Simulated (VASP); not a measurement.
# AlP: molecular dynamics with a monitored distance, by stops when the distance exceeds

AlP, F-43m (no. 216), 8 atoms in the cell. PBE, molecular dynamics; PAW potentials P, Al (PBE set).

| Stops when the distance exceeds (Å) | Largest distance met (Å) | Steps run | Mean temperature (K) | Time (s) |
|---|---|---|---|---|
| 2.502 | 2.415 | 80 | 439 | 79 |
| 3.777 | 2.415 | 80 | 439 | 91 |

Limits: 160 fs of 8 atoms are too short for converged averages; the distance is that to the nearest periodic copy, which so small a cell caps; the cell is only 5.5 Å across, so each atom moves in step with near copies of itself.

## Input of the first row

INCAR:
```
SYSTEM = AlP
  GGA = PE
  PREC = Normal
  ENCUT = 260
  EDIFF = 1E-5
  NELMIN = 4
  NELM = 60
  ALGO = Normal
  LREAL = Auto
  LASPH = .TRUE.
  ISMEAR = 0
  SIGMA = 0.05
  ISYM = 0
  LWAVE = .FALSE.
  LCHARG = .FALSE.
  IBRION = 0
  NSW = 80
  POTIM = 2.0
  TEBEG = 600
  TEEND = 600
  ISIF = 2
  MDALGO = 1
  ANDERSEN_PROB = 0.05
  RANDOM_SEED = 647859 0 0
  VALUE_MAX = 2.502
  VALUE_MIN = 1.18
  KPAR = 2
```

KPOINTS:
```
k-points
0
Monkhorst-Pack
  2 2 2
```

ICONST:
```
R 1 8 7
```

POSCAR:
```
AlP
1.0
    5.4510000000      0.0000000000      0.0000000000
    0.0000000000      5.4510000000      0.0000000000
    0.0000000000      0.0000000000      5.4510000000
P Al
4 4
Direct
    0.2500000000      0.2500000000      0.2500000000
    0.2500000000      0.7500000000      0.7500000000
    0.7500000000      0.2500000000      0.7500000000
    0.7500000000      0.7500000000      0.2500000000
    0.0000000000      0.0000000000      0.0000000000
    0.0000000000      0.5000000000      0.5000000000
    0.5000000000      0.0000000000      0.5000000000
    0.5000000000      0.5000000000      0.0000000000
```

Commands:
```
cat potpaw_PBE.64/P/POTCAR potpaw_PBE.64/Al/POTCAR > POTCAR
mpirun -np 2 vasp_std > vasp.out
```

Changes of the last row against the first:
```
- VALUE_MAX = 2.502
+ VALUE_MAX = 3.777
```

VASP 6.6.1 took 79 s on 2 cores (Intel Xeon 6975P-C (Granite Rapids)), a shared host.
